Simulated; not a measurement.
Calculated quadrupolar parameters for Sn7Ir3

The cell is a structure deposited in the COD, its atoms then relaxed with PBE in this cell.

Space group Im-3m (No. 229); a = 9.3529 Å.

| site | Wyckoff | site symmetry | x | y | z |
| --- | --- | --- | --- | --- | --- |
| Sn1 | 12d | -4m.2 | 0.2500 | 0.0000 | 0.5000 |
| Sn7 | 16f | .3m | 0.1651 | 0.1651 | 0.1651 |
| Ir | 12e | 4m.m | 0.3425 | 0.0000 | 0.0000 |

One atom of each set is listed; the run and its k-mesh use a cell of 20 atoms with edges of 8.10, 8.10, 8.10 Å.

Method: Kohn–Sham DFT, PBE, plane waves and PAW, scalar-relativistic, 420 eV cutoff, Γ-centred 5×5×5 k-points, Fermi–Dirac smearing 0.05 eV.

Conventions: |V_zz| ≥ |V_yy| ≥ |V_xx|, η = (V_xx − V_yy)/V_zz, C_Q = eQV_zz/h.

193Ir: I = 3/2, Q = 751.0 mb. Nuclear quadrupole moments: year-2017 set (Pyykkö).

| site | atoms | first shell | V_zz (10²¹ V/m²) | η | C_Q (MHz) |
| --- | --- | --- | --- | --- | --- |
| Sn1 | 6 | 4 Ir at 2.76 Å; also 4 Sn at 3.31 Å | -10.59 | 0.00 | – |
| Sn7 | 8 | 3 Ir at 2.74 Å, 4 Sn at 2.75–3.09 Å | 1.50 | 0.00 | – |
| Ir | 6 | 8 Sn at 2.74–2.76 Å, 1 Ir at 2.95 Å | -0.68 | 0.00 | -12.3 |

An axis of threefold or higher order runs through Sn1, Sn7 and Ir, so V_zz lies along it and η is zero.

Sn has no stable isotope with a ground-state quadrupole moment in the table, so no C_Q is given.

At this cell the PBE pressure is 7 GPa, so with PBE the cell would grow if it were relaxed. With no gap above 0.1 eV, as in a metal, the gradients can converge slowly in k. Spin–orbit coupling is left out, which by the program's warning shifts gradients at and beside heavy atoms such as Ir by some per cent, and by up to a factor of two.

The relaxation (3 steps) took 3.9 min of wall time (2.9 min of CPU time) and 1.3 GiB at its peak, on 1 thread of Intel Xeon Platinum 8488C (Sapphire Rapids) (x86_64; 48 cores open to the job, memory cap 3.0 GiB, no GPU), a shared host with a load of 1.2 a core.
